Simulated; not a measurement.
Sensitivity of the gradients in CaBr2 with hydrogen replacing Br to the input

Cell: a supercell of CaBr2 (space group Pnnm) built from a computed structure from the Materials Project (it need not be an observed phase), with all atoms left at the host's positions.

Space group Cm (No. 8); a = 19.1807, b = 8.7315, c = 13.3099 Å, β = 133.94°.

```
site  Wyckoff  site symmetry       x       y       z
 Ca1       2a              m  0.0000  0.0000  0.0000
 Ca2       2a              m  0.0000  0.5000  0.0000
 Ca3       2a              m  0.5000  0.0000  0.5000
 Ca4       2a              m  0.0000  0.0000  0.5000
 Ca5       4b              1  0.7500  0.7500  0.0000
 Ca7       4b              1  0.2500  0.7500  0.5000
   H       2a              m  0.8363  0.0000  0.9740
Br10       2a              m  0.8363  0.5000  0.9740
Br11       2a              m  0.3363  0.0000  0.4740
Br12       2a              m  0.8363  0.0000  0.4740
Br13       2a              m  0.6637  0.0000  0.0260
Br14       2a              m  0.6637  0.5000  0.0260
Br15       2a              m  0.6637  0.5000  0.5260
Br16       2a              m  0.1637  0.5000  0.5260
Br17       4b              1  0.9137  0.7500  0.3015
Br19       4b              1  0.4137  0.7500  0.8015
Br21       4b              1  0.5863  0.7500  0.6985
Br23       4b              1  0.0863  0.7500  0.1985
```

One atom of each set is listed; the run and its k-mesh use a cell of 24 atoms with edges of 10.54, 10.54, 10.54 Å.

Reference run. Method: Kohn–Sham DFT, PBE, plane waves and PAW, scalar-relativistic, 420 eV cutoff, Γ-centred 3×3×3 k-points, Fermi–Dirac smearing 0.01 eV.

(1) The input is changed as follows: `basis.ecutwfc`: not typed → 120 eV; `scf.max_iter`: not typed → 50. What happens to V_zz (10²¹ V/m²) and η?

Answers

(1) 

| site | V_zz reference | η reference | V_zz changed | η changed |
| --- | --- | --- | --- | --- |
| Ca1 | 1.19 | 0.86 | 1.11 | 0.97 |
| Ca2 | -0.63 | 0.20 | -0.66 | 0.33 |
| Ca3 | -0.60 | 0.28 | -0.67 | 0.41 |
| Ca5 | 1.00 | 0.59 | 0.90 | 0.67 |
| H | -0.068 | 0.58 | -0.053 | 0.64 |
| Br12 | -12.14 | 0.51 | -9.24 | 0.43 |
| Br13 | -12.48 | 0.52 | -9.65 | 0.48 |
| Br14 | -12.56 | 0.50 | -9.50 | 0.43 |
| Br15 | -12.20 | 0.51 | -9.29 | 0.44 |
| Br16 | -12.28 | 0.50 | -9.33 | 0.43 |
| Br19 | -12.15 | 0.50 | -9.21 | 0.43 |
| Br21 | -12.20 | 0.52 | -9.31 | 0.45 |

The largest change of V_zz is on Br14, from -12.56 to -9.50. In per cent, |V_zz| changes by -10 to +12 on Ca, -24 to -23 on Br (all sites that start above 0.5). The table leaves out 6 of the 18 sites, with |V_zz| up to 12.29; their tensors move by 2.90 at most along any direction. The statements above cover all sites. SCF iterations: 8 and 8. New warnings: cutoff below recommended. The changed input holds a cutoff far too low, so its numbers aren't properties of the crystal.

On the reference run: The defect repeats with the cell of 24 atoms, so it feels its images: sites between two images don't show the values beside a lone defect, and zeros or small values of η there can come from the images' arrangement. Br and Ca carry a gradient in the pure host already, so the values there aren't the defect's effect alone. The neighbours have not yet relaxed around the defect (largest force 0.64 eV/Å), so a real crystal will differ.

Timing: of two timed runs behind this (inputs of 24 atoms), the shorter took 22 s of wall time and the longer 97 s, on one thread of Intel Xeon Platinum 8488C (Sapphire Rapids). Launch command: `dft run input.yaml --threads 1 --pin off --max-ram 3072MiB --backend cpu --events-out ev --progress --plain --runs-dir out`. The machines were shared, and the program was a development build.
